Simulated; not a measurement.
Theory: DFT PBE, scalar-relativistic, plane waves, PAW. Settings: cutoff 420 eV, Γ-centred meshes no coarser than 0.19 Å⁻¹ for metals and 0.3 Å⁻¹ for insulators (2π included), Gaussian smearing.

These are static lattice energies at zero pressure. The comparison covers the computed candidates alone. The k mesh leaves about 4 meV/atom of noise in metals. Spin–orbit coupling is left out. No run is spin-polarised.

(1) Which of these relaxed structures of CaZn₂Sb₂ is the lowest in energy?
A.

Space group P-3m1 (No. 164). a = 4.488 Å, b = 4.488 Å, c = 7.481 Å, α = 90.00°, β = 90.00°, γ = 120.00°
```json
{"atom": "Ca", "site": "1a", "symmetry": "-3m.", "x": "0.0000", "y": "0.0000", "z": "0.0000"}
{"atom": "Zn", "site": "2d", "symmetry": "3m.", "x": "0.3333", "y": "0.6667", "z": "0.6331"}
{"atom": "Sb", "site": "2d", "symmetry": "3m.", "x": "0.3333", "y": "0.6667", "z": "0.2570"}
```

B.

Space group I4/mmm (No. 139). a = 4.196 Å, b = 4.196 Å, c = 14.398 Å, α = 90.00°, β = 90.00°, γ = 90.00°
```json
{"atom": "Ca", "site": "2a", "symmetry": "4/mmm", "x": "0.0000", "y": "0.0000", "z": "0.0000"}
{"atom": "Zn", "site": "4d", "symmetry": "-4m2", "x": "0.5000", "y": "0.0000", "z": "0.2500"}
{"atom": "Sb", "site": "4e", "symmetry": "4mm", "x": "0.5000", "y": "0.5000", "z": "0.1241"}
```

Answers

(1) A. The P-3m1 (No. 164) one; the other lies 122 meV/atom higher.

Time and hardware: 6 of the runs behind this (PBE cell relaxation) took 10 s to 13 min of wall time each (median 2.2 min), on 1 to 2 threads of Arm Neoverse V1 or Intel Xeon at 2.5 GHz (Skylake/Cascade Lake), where recorded. Launch command of the longest: `dft run input.yaml --threads 1 --pin off --max-ram 2560MiB --backend cpu --events-out ev --progress --plain --runs-dir out`. Some hosts were shared, and the program was a development build.
